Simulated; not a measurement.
NbRu under changes of volume

One of the cells (15.210 Å³/atom); the others are scaled copies at fixed shape and fractional positions:

```
CELL_PARAMETERS angstrom
3.00000 0.00000 0.00000
0.00000 3.00000 0.00000
0.00000 0.00000 3.38000
ATOMIC_POSITIONS crystal
Ru 0.50000 0.50000 0.50000
Nb 0.00000 0.00000 0.00000
```

- Program: an electronic-structure code
- Functional: r2SCAN
- Potentials or basis: built-in PAW
- Cutoff: 500 eV (not typed: the program's choice for these potentials)
- k mesh: 9 × 9 × 8
- Occupations: fermi-dirac, width 0.05 eV
- Spin: no spin polarisation

| volume (Å³/atom) | energy over the lowest point (meV/atom) | pressure (GPa) |
| --- | --- | --- |
| 14.297 | ? | ? |
| 14.602 | 76.94 | 22.5 |
| 14.906 | 40.80 | 15.9 |
| 15.210 | 16.65 | 9.8 |
| 15.514 | 3.39 | 4.4 |
| 15.818 | 0.00 | -0.6 |
| 16.123 | 5.54 | -5.1 |

**Question.** What does the run at 14.297 Å³/atom give?

**Answer.** Energy over the lowest point 126.34 meV/atom; pressure 29.9 GPa.

Worked out: A Birch-Murnaghan fit of order 3 (a polynomial in V^(-2/3)) to the other rows has its minimum at 15.78 Å³/atom with B0 = V·E''(V) = 247 GPa and B' = 4.1 at fixed shape and positions, which overstates the stiffness. It gives 126.56 meV/atom at 14.297 Å³/atom, against the run's 126.34, and -dE/dV = 29.8 GPa, against 29.9.

Energies are extrapolated to zero smearing.

Caveats: the PAW data sets come from PBE, with cores solved anew for the run's functional, which leaves a small shift of forces and pressure.

Run times: 7 timed runs behind this (r2SCAN single point; inputs of 2 atoms) took 4 to 5.1 s of wall time each (median 4.5 s), on 2 threads of AMD EPYC 7R43 (Zen 3). Launch command: `dft run input.yaml --threads 2 --pin off --max-ram 5632MiB --backend cpu --events-out ev --progress --plain --runs-dir out`. The hosts were shared, and the program was a development build.
